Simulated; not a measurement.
A plane-wave DFT run (scalar-relativistic PAW potentials unless the input names others): input and command.

```yaml
crystal:
  lattice:
    - [4.2223528011, 0.0, 0.0]
    - [0.0, 4.2223528011, 0.0]
    - [0.0, 0.0, 4.2223528011]
  atoms:
    - { symbol: Cu, position: [0.25, 0.25, 0.25] }
    - { symbol: Cu, position: [0.25, 0.75, 0.75] }
    - { symbol: Cu, position: [0.75, 0.75, 0.25] }
    - { symbol: Cu, position: [0.75, 0.25, 0.75] }
    - { symbol: O, position: [0.0, -0.0355252171, 0.0] }
    - { symbol: O, position: [0.5, 0.5, 0.5] }
basis:
  ecutwfc: 420
kpoints:
  mp_grid: { grid: [8, 8, 8] }
hamiltonian:
  xc: pbesol
scf:
  occupations: { method: gaussian, width: 0.05 }
  max_iter: 50
output:
  forces: true
  eigenvalues: true
  stress: true
magnetization:
  spin_polarized: many
```

```bash
dft run input.yaml --threads 2 --pin off --max-ram 5120MiB --backend cpu --events-out ev --progress --plain --runs-dir out
```

Task: Will this input run?

Result: The program refuses it, because of a value of the wrong type (magnetization.spin_polarized: not typed → "many"). Without that key it is accepted.

Abridged log:
```
Error: YAML parse error: error: line 27 column 19: invalid boolean (strict mode expects true/false)
  --> <input>:27:19
   |
25 |   stress: true
26 | magnetization:
27 |   spin_polarized: many
   |                   ^ invalid boolean (strict mode expects true/false)
```